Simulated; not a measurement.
**NbN: LAPW beside PAW**

Aim: solve NbN at one geometry with all-electron LAPW, PAW on the default files and datasets made for this crystal, and see where they agree.

Program: an electronic-structure code. Level of theory: DFT PBE, scalar-relativistic. These are calculated values, not measurements.

## (1) Starting point

The structure is hexagonal, space group P-6m2 (No. 187). The conventional cell has a = 2.940 Å, b = 2.940 Å, c = 2.790 Å, α = 90.00°, β = 90.00°, γ = 120.00°. Nb (site symmetry -6m2) has 6 N at 2.20 Å as nearest neighbours. N (site symmetry -6m2) has 6 Nb at 2.20 Å as nearest neighbours.

Structure file:

```
CELL_PARAMETERS angstrom
2.94000 0.00000 0.00000
-1.47000 2.54611 0.00000
0.00000 0.00000 2.79000
ATOMIC_POSITIONS crystal
Nb 0.00000 0.00000 0.50000
N 0.66667 0.33333 0.00000
```

The cell comes from a crystallographic database entry that wasn't checked; take it as a given geometry, which may be far from equilibrium.

Atoms are numbered in the order of the input: Nb1, N2.

## (2) All-electron LAPW

Input file input.yaml:

```yaml
crystal:
  lattice:
    - [2.9399979704, 0.0, 0.0]
    - [-1.4699989852, 2.5461129295, 0.0]
    - [0.0, 0.0, 2.79]
  atoms:
    - { symbol: Nb, position: [0.0, 0.0, 0.5] }
    - { symbol: "N", position: [0.6666666667, 0.3333333333, 0.0] }
kpoints:
  mp_grid: { grid: [16, 16, 15] }
  band_path:
    path:
      - [0.0, 0.0, 0.0]
      - [0.5, 0.0, 0.0]
      - [0.3333333333, 0.3333333333, 0.0]
      - [0.0, 0.0, 0.0]
      - [0.0, 0.0, 0.5]
      - [0.5, 0.0, 0.5]
      - [0.3333333333, 0.3333333333, 0.5]
      - [0.0, 0.0, 0.5]
      - [0.5, 0.0, 0.5]
    npoints: 8
scf:
  occupations: { method: fermi_dirac, width: 0.05 }
hamiltonian:
  xc: pbe
  pseudopotentials: { kind: all_electron, lapw: { basis_error: 0.00025 } }
output:
  forces: true
  stress: true
  eigenvalues: true
  populations: true
  dos: { projected: true, de: 0.2, e_range: [-14, 8] }
```

Standard output:

```text
Nb: projections on atomic orbitals take those of the free atom 1s2 2s2 2p6 3s2 3p6 3d10 4s2 4p6 4d4 5s1, of charge +0.00 (hamiltonian.pseudopotentials.projection_atoms)
N: projections on atomic orbitals take those of the free atom 1s2 2s2 2p3, of charge +0.00 (hamiltonian.pseudopotentials.projection_atoms)
LAPW: plane waves up to 9.775 Å⁻¹, error target 2.5e-4 eV per atom; small_component_spin mean_spin; N in spheres of 1.004 Å, 7 of its electrons in bands, Dirac shells []; Nb in spheres of 1.193 Å, 31 of its electrons in bands, Dirac shells []
Engine: dft
Pseudopotentials: kind: all_electron
Pseudopotential: Nb, LAPW, valence charge 31, Koelling and Harmon's equation, gaussian nucleus
Pseudopotential: N, LAPW, valence charge 7, Koelling and Harmon's equation, gaussian nucleus
Functional definition: PBE
  parameter kappa = 0.804
  parameter beta = 0.06672455060314922
  exchange = pbe_x(kappa = kappa, mu = beta*pi^2/3)
  correlation = pbe_c(beta = beta)
Crystal: 2 atoms, lattice volume = 20.885 Å³
Basis set: ecut = 364.04909012614604 eV, 327 PW (Γ), exchange–correlation at level 2
Bands: 23, of which v1, the nominal top of the filled ones, is band 19 counted from 1 (18 counted from 0)
Symmetry: 12 space group operations
Space group: P-6m2 (ITA 187), of the structure as read, at distance tolerance 2.8e-5 Å
k-points: 240 of 3840 (time reversal used)
Non-local potential: Nb, projectors of the file, none
Non-local potential: N, projectors of the file, none
Initial density: superposition of atomic densities (chi_scale 0.1, normalization cell, long waves kept (reshape's long-wave potential 0.00 eV rms))
Initial wavefunctions: plane waves of lowest kinetic energy (no species holds an atomic orbital)
Functional: x = pbe(κ = 0.804, μ = 0.2195149727645171), c = pbe(β = 0.06672455060314922)
iter 1 solved again at ethr=1.62e-2 eV; its pass at ethr=1.00e-1 eV (dr2=6.16e0 eV) is discarded
SCF iter   1: F=—  HF=-105440.906808 eV  |F-HF|=—  |Δ(HF+E_count)|=         —  Δρ=1.57e-1  dr2=6.15e0  ethr=1.62e-2  ⟨swp⟩=2.0  Hψ=36807  notcnv=0
preconditioner: auto → none  [metal: Δε(μ)=0.099 eV  Ē_g=20.296 eV  σ=0.050 eV  W_gap=0.45  n_scr=8 (ndim 8)  ℏωp=32.5 eV  f_vac=0.000  D(μ)=0.12/eV (n_scr^D=0)  sad-step TF]
iter 2 solved again at ethr=3.03e-4 eV; its pass at ethr=1.62e-2 eV (dr2=1.15e-1 eV) is discarded
SCF iter   2: F=—  HF=-105438.177109 eV  |F-HF|=—  |Δ(HF+E_count)|=    2.73e0  Δρ=2.84e-2  dr2=1.15e-1  ethr=3.03e-4  ⟨swp⟩=2.1  Hψ=27625  notcnv=0
SCF iter   3: F=—  HF=-105438.065867 eV  |F-HF|=—  |Δ(HF+E_count)|=   1.11e-1  Δρ=1.80e-2  dr2=6.47e-2  ethr=3.03e-4  ⟨swp⟩=2.1  Hψ=17795  notcnv=0
SCF iter   4: F=—  HF=-105438.060258 eV  |F-HF|=—  |Δ(HF+E_count)|=         —  Δρ=1.45e-3  dr2=3.17e-4  ethr=1.70e-4  ⟨swp⟩=2.0  Hψ=17759  notcnv=0
the basis was enlarged: its passes take 688.7 KiB over the memory plan, 1 of 1 planned eigensolver slots
SCF iter   5: F=—  HF=-105438.060304 eV  |F-HF|=—  |Δ(HF+E_count)|=   4.56e-5  Δρ=5.80e-4  dr2=6.58e-5  ethr=8.35e-7  ⟨swp⟩=2.9  Hψ=17347  notcnv=0
SCF iter   6: F=—  HF=-105438.060295 eV  |F-HF|=—  |Δ(HF+E_count)|=   9.01e-6  Δρ=8.47e-5  dr2=1.24e-6  ethr=1.73e-7  ⟨swp⟩=2.0  Hψ=16819  notcnv=0
SCF iter   7: F=-105438.060295 eV  HF=-105438.060295 eV  |F-HF|=5.63e-9  |Δ(HF+E_count)|=   1.19e-7  Δρ=9.28e-6  dr2=1.55e-8  ethr=3.27e-9  ⟨swp⟩=2.0  Hψ=16819  notcnv=0
SCF 1 converged in 7 iterations: F = -105438.060295 eV  dr2 = 1.55e-8
NSCF: frozen V_eff on 65 k-points
SCF converged after 7 iterations
Free energy (F): -105438.060295 eV
Harris-Foulkes:  -105438.060295 eV  (|F-HF|=5.63e-9)
Internal energy: -105438.058063 eV  (E = F + TS)
E sigma→0 (E₀):  -105438.059179 eV
Entropy (-TS):   -0.002232 eV (-1.116 meV/atom)
Fermi energy:    21.900285 eV
--- Per-component energies (eV) ---
  E_band       = -5152.819267
  E_kinetic    = 109035.581359
  E_xc         = -3429.611141
  E_electrostatic = -211044.028281  (all electrons and nuclei)
  E_smearing   = -0.002232  (= −TS)
  E_closure    = 0.000000  (closes the sum)
  E_atoms      = -105417.290638  (free atoms, spherical and without spin; not in F)
  Σ components = -105438.060295   (vs F -105438.060295, Δ=0.00e0)
  Basis errors (estimates in eV, not in F): energy 9.4e-5 per atom: plane waves 8.3e-5 (4.5e-5 summed), levels above the bands 1.2e-34, relativity 1.2e-8, radial functions 1.1e-5, core shells 2.1e-12; eigenvalues (radial functions only) 2.9e-7; not estimated: angular momenta, meshes, grids; target (lapw.basis_error) 2.5e-4; muffin-tin radii N 1.004 Å, Nb 1.193 Å
--- Forces (eV/Å), atoms counted from 1 ---
  atom   1  Nb    -0.00000000     0.00000000     0.00000000
  atom   2  N      0.00000000     0.00000000     0.00000000
  max |Σ_I F_I| component: 6.56e-17 eV/Å
--- Stress (GPa, compression-positive) ---
       11.088077       0.000000       0.000000
       -0.000000      11.088077       0.000000
        0.000000       0.000000      29.646151
  P = ⅓ Tr σ = 17.2741 GPa (172.741 kbar)
--- Band table (eV; the first three rows and the last of 240) ---
  k-point 0: bands = ["-413.7533", "-355.5275", "-321.6415", "-321.6333", "-321.6333", "-171.2358", "-171.2358", "-171.2144", "-171.2144", "-171.2083", "-33.6308", "-9.2423", "-9.1317", "-9.1317", "4.9142", "17.2191", "17.2191", "17.8276", "19.5777", "25.2693", "25.2693", "25.2740", "25.5078"]
  k-point 1: bands = ["-413.7533", "-355.5275", "-321.6415", "-321.6333", "-321.6333", "-171.2358", "-171.2358", "-171.2144", "-171.2144", "-171.2083", "-33.6241", "-9.3109", "-9.1259", "-9.1259", "5.0096", "17.2569", "17.2569", "17.6636", "19.7146", "24.5261", "24.5261", "25.4039", "26.0789"]
  k-point 2: bands = ["-413.7533", "-355.5275", "-321.6415", "-321.6333", "-321.6333", "-171.2358", "-171.2358", "-171.2144", "-171.2144", "-171.2083", "-33.6050", "-9.5006", "-9.1096", "-9.1096", "5.2809", "17.1725", "17.3645", "17.3645", "20.1724", "23.6489", "23.6489", "25.7616", "26.4380"]
  k-point 239: bands = ["-413.7533", "-355.5275", "-321.6415", "-321.6333", "-321.6333", "-171.2358", "-171.2358", "-171.2144", "-171.2144", "-171.2083", "-33.2943", "-10.2419", "-9.8523", "-9.6814", "6.3427", "13.7803", "15.6681", "18.5743", "21.6269", "25.7383", "26.3890", "27.9916", "29.1193"]
--- Löwdin populations: 2 sites ---
  site symbol       q [e]
     0     Nb     40.3200
     1      N      7.6153
  spilling = 0.001348 (of n_electrons = 48.000000)
```

It took 85 s on 1 thread, shared host.

Read from it: pressure 17.27 GPa; no gap.

At the corners of the path (eV, zero at the Fermi level):

| point | band 16 | band 17 | band 18 | band 19 | band 20 | band 21 | band 22 |
| --- | --- | --- | --- | --- | --- | --- | --- |
| Γ | -4.68 | -4.68 | -4.07 | -2.32 | 3.37 | 3.37 | 3.37 |
| M | -7.48 | -4.75 | -3.43 | -3.00 | 2.59 | 3.37 | 4.27 |
| K | -6.72 | -5.29 | -4.75 | -0.10 | 0.94 | 1.04 | 2.38 |
| Γ | -4.68 | -4.68 | -4.07 | -2.32 | 3.37 | 3.37 | 3.37 |
| A | -8.16 | -3.90 | -3.90 | -0.33 | -0.33 | 2.68 | 2.82 |
| L | -6.92 | -5.77 | -5.74 | 0.24 | 4.09 | 4.29 | 5.31 |
| H | -8.19 | -6.22 | -3.26 | -0.24 | 3.83 | 4.52 | 6.19 |
| A | -8.16 | -3.90 | -3.90 | -0.33 | -0.33 | 2.68 | 2.82 |
| L | -6.92 | -5.77 | -5.74 | 0.24 | 4.09 | 4.29 | 5.31 |

States per cell in windows of 1 eV (zero at the Fermi level; grid of 0.20 eV, so sharp peaks spill over the borders):

| from | to | total | Nb 4d | N 2p |
| --- | --- | --- | --- | --- |
| -9 | -8 | 0.00 | 0.00 | 0.00 |
| -8 | -7 | 0.71 | 0.27 | 0.38 |
| -7 | -6 | 1.37 | 0.49 | 0.77 |
| -6 | -5 | 1.02 | 0.33 | 0.63 |
| -5 | -4 | 2.21 | 0.63 | 1.48 |
| -4 | -3 | 0.69 | 0.18 | 0.48 |
| -3 | -2 | 0.41 | 0.30 | 0.09 |
| -2 | -1 | 0.84 | 0.71 | 0.09 |
| -1 | 0 | 0.72 | 0.59 | 0.08 |
| 0 | 1 | 0.19 | 0.18 | 0.01 |
| 1 | 2 | 0.79 | 0.65 | 0.10 |
| 2 | 3 | 1.59 | 1.21 | 0.25 |
| 3 | 4 | 1.57 | 1.15 | 0.21 |
| 4 | 5 | 2.00 | 1.46 | 0.36 |

## (3) PAW on the default files

Edit input.yaml of step 2 so:

```diff
@@ -26,3 +26,3 @@
   xc: pbe
-  pseudopotentials: { kind: all_electron, lapw: { basis_error: 0.00025 } }
+  pseudopotentials: { kind: paw }
 output:
@@ -31,3 +31,5 @@
   eigenvalues: true
+  efg: { contact_densities: true }
   populations: true
+  bader: true
   dos: { projected: true, de: 0.2, e_range: [-14, 8] }
```

Standard output, shortened:

```text
Nb: output.efg is read without spin–orbit coupling, which moves field gradients at and beside such atoms by some per cent and up to a factor of two; PAW files take it under magnetization.noncollinear and magnetization.spin_orbit
[...]
Pseudopotentials: kind: paw
Pseudopotential: Nb, paw, valence charge 13, recommended cutoff 420 eV (normal)
Pseudopotential: N, paw, valence charge 5, recommended cutoff 420 eV (normal)
[... 1 set-up line as earlier in the session ...]
[...]
Crystal: 2 atoms, lattice volume = 20.885 Å³
Basis set: ecut = 420 eV, 405 PW (Γ), exchange–correlation on 40×40×40 points (8 copies of the dense FFT grid, shifted against one another)
Bands: 13, of which v1, the nominal top of the filled ones, is band 9 counted from 1 (8 counted from 0)
[... 2 set-up lines as earlier in the session ...]
[...]
  P = ⅓ Tr σ = 17.2373 GPa (172.373 kbar)
--- PAW observables at the nuclei: V_zz in 10²¹ V/m², potentials from the cell's mean, atoms counted from 1 ---
  atom   1  Nb V_zz =    -0.328085   η = 0.0000   by run symmetry: allowed
            electrostatic potential = -6146.077021 V   contact ρ = 540909.200927 e/Å³
  atom   2  N  V_zz =    -0.535133   η = 0.0000   by run symmetry: allowed
            electrostatic potential = -526.273715 V   contact ρ = 1414.677833 e/Å³
--- Band table (eV; the first three rows and the last of 240) ---
  k-point 0: bands = ["-35.5386", "-11.1531", "-11.0410", "-11.0410", "3.0024", "15.3071", "15.3071", "15.9192", "17.6658", "23.3564", "23.3564", "23.3598", "23.5953"]
[...]
--- Löwdin populations: 2 sites ---
  site symbol       q [e]
     0     Nb     12.3501
     1      N      5.5784
  spilling = 0.003969 (of n_electrons = 18.000000)
--- Bader charges: 2 sites ---
  site symbol  charge [e]  shift [e]
     0     Nb      1.5290     0.0008
     1      N     -1.5290     0.0008
  estimated error of the sums over rays = 7.0e-4 e
```

It took 28 s on 1 thread, shared host.

This run gives: pressure 17.24 GPa; no gap; Vzz Nb1 -0.33 (η = 0.00), N2 -0.54 (η = 0.00) (10²¹ V/m²).

| atom | Bader charge (e) | basin volume (Å³) |
| --- | --- | --- |
| Nb1 | +1.53 | 11.29 |
| N2 | -1.53 | 9.59 |

## (4) Datasets made for this crystal

Edit input.yaml of step 3 so:

```diff
@@ -26,3 +26,3 @@
   xc: pbe
-  pseudopotentials: { kind: paw }
+  pseudopotentials: { kind: all_electron, datasets: crystal }
 output:
@@ -32,4 +32 @@
   efg: { contact_densities: true }
-  populations: true
-  bader: true
-  dos: { projected: true, de: 0.2, e_range: [-14, 8] }
```

Standard output, shortened:

```text
[...]
band count auto-derived: 15 (N_el = 18.0; filled up to band 9; 13 by the electrons, moments and atoms)
Nb: output.efg is read without spin–orbit coupling, which moves field gradients at and beside such atoms by some per cent and up to a factor of two; PAW files take it under magnetization.noncollinear and magnetization.spin_orbit
[...]
[... 1 set-up line as earlier in the session ...]
Pseudopotential: Nb, paw, valence charge 13, recommended cutoff 360 eV (normal), Koelling and Harmon's equation, gaussian nucleus
Pseudopotential: N, paw, valence charge 5, recommended cutoff 360 eV (normal), Koelling and Harmon's equation, gaussian nucleus
[... 1 set-up line as earlier in the session ...]
[...]
Crystal: 2 atoms, lattice volume = 20.885 Å³
Basis set: ecut = 360 eV, 327 PW (Γ), exchange–correlation on 40×40×36 points (8 copies of the dense FFT grid, shifted against one another)
[...]
--- Forces (eV/Å), atoms counted from 1 ---
  atom   1  Nb     0.00000000     0.00000000     0.00000000
  atom   2  N      0.00000000     0.00000000     0.00000000
[...]
--- Stress (GPa, compression-positive) ---
       11.090982       0.000000       0.000000
        0.000000      11.090982       0.000000
        0.000000       0.000000      29.649825
  P = ⅓ Tr σ = 17.2773 GPa (172.773 kbar)
--- PAW observables at the nuclei: V_zz in 10²¹ V/m², potentials from the cell's mean, atoms counted from 1 ---
  atom   1  Nb V_zz =    -0.433299   η = 0.0000   by run symmetry: allowed
            electrostatic potential = -6146.104244 V   contact ρ = 540968.995558 e/Å³
  atom   2  N  V_zz =    -0.540024   η = 0.0000   by run symmetry: allowed
            electrostatic potential = -526.314301 V   contact ρ = 1414.938995 e/Å³
--- Band table (eV; the first three rows and the last of 240) ---
  k-point 0: bands = ["-33.6305", "-9.2420", "-9.1313", "-9.1313", "4.9142", "17.2191", "17.2191", "17.8278", "19.5777", "25.2695", "25.2695", "25.2741", "25.5080"]
[...]
```

Wall time 55 s (1 thread, shared host).

In short: pressure 17.28 GPa; no gap; Vzz Nb1 -0.43 (η = 0.00), N2 -0.54 (η = 0.00) (10²¹ V/m²).

| atom | contact density (e/Å³) |
| --- | --- |
| Nb1 | 540969 |
| N2 | 1414.939 |

## (5) Comparison

| method | pressure (GPa) | Vzz Nb1 (10²¹ V/m²) | Vzz N2 (10²¹ V/m²) | SCF cycles, all passes |
| --- | --- | --- | --- | --- |
| LAPW | 17.27 | – | – | 7 |
| PAW | 17.24 | -0.33 | -0.54 | 6 |
| crystal datasets | 17.28 | -0.43 | -0.54 | 10 |

## (6) What came out

| quantity | value |
| --- | --- |
| pressure | LAPW 17.27, PAW 17.24, crystal datasets 17.28 GPa |
| gap (LAPW) | none |
| Bader charges (PAW) | Nb1 +1.53, N2 -1.53 e |

**Reading.** At this geometry the cell is under compression of 17.3 GPa, so it would expand if let go. There is no gap at this level: the crystal is a metal or semimetal here, or the functional closes a real gap. Nb 4d carries the largest share, 82 %, of the projected states within 0.3 eV of the Fermi level. The projection holds only the free atom's occupied shells (Nb 5s, Nb 4d, N 2s, N 2p in this range). The field gradient at N2, the largest by crystal datasets, is -0.54 by PAW and -0.54 by crystal datasets (10²¹ V/m²), within 5 %. Spin–orbit coupling is left out, which moves gradients at and beside heavy atoms by some per cent and at worst by a factor of two. PAW lies -0.04 GPa from LAPW in pressure. The price, with the outputs that each input asks for: 85 s for LAPW against 28 s for PAW, about 3 to one.
